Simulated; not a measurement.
Space group Pm-3m (No. 221). a = 3.826 Å, b = 3.826 Å, c = 3.826 Å, α = 90.00°, β = 90.00°, γ = 90.00°
| atom | site | symmetry | x | y | z |
| --- | --- | --- | --- | --- | --- |
| W | 1a | m-3m | 0.0000 | 0.0000 | 0.0000 |
| O | 3d | 4/mm.m | 0.0000 | 0.0000 | 0.5000 |

Equation of state of this WO3 structure (not necessarily the ground state), with shape and atoms relaxed at each volume where symmetry leaves them free. Theory: DFT PBE, scalar-relativistic, plane waves, PAW.

Settings: cutoff 420 eV, Γ-centred mesh 8×8×8 on the computed 4-atom cell, Gaussian smearing of 0.02 eV; no spin polarisation.

```csv
V (Å³/atom),E − E(largest V) (meV/atom),P (GPa),gap on mesh (eV)
12.323,99.84,39.63,0.80
12.743,12.73,27.14,0.76
13.163,-44.22,16.57,0.71
13.583,-75.54,7.60,0.67
14.003,-85.27,0.00,0.63
14.423,-76.60,-6.43,0.59
14.843,-52.36,-11.88,0.55
15.403,0.00,-17.86,0.50
```

Problem. Fit a third-order Birch–Murnaghan equation to E(V).

Solution. V0 = 14.00 Å³/atom, B0 = 233 GPa, B0' = 4.5.

Spin-orbit coupling is left out, which matters for the bands of heavy elements.

This form isn't the usual stable structure of the compound.

Wall-clock times with 4 atoms in the input, where recorded: PBE single point (7 runs), 1.8 to 2.5 s each; PBE cell relaxation, 14 s. They ran on one thread of Arm Neoverse V2. This isn't a like-for-like benchmark. The hosts were shared, and the program was a development build.
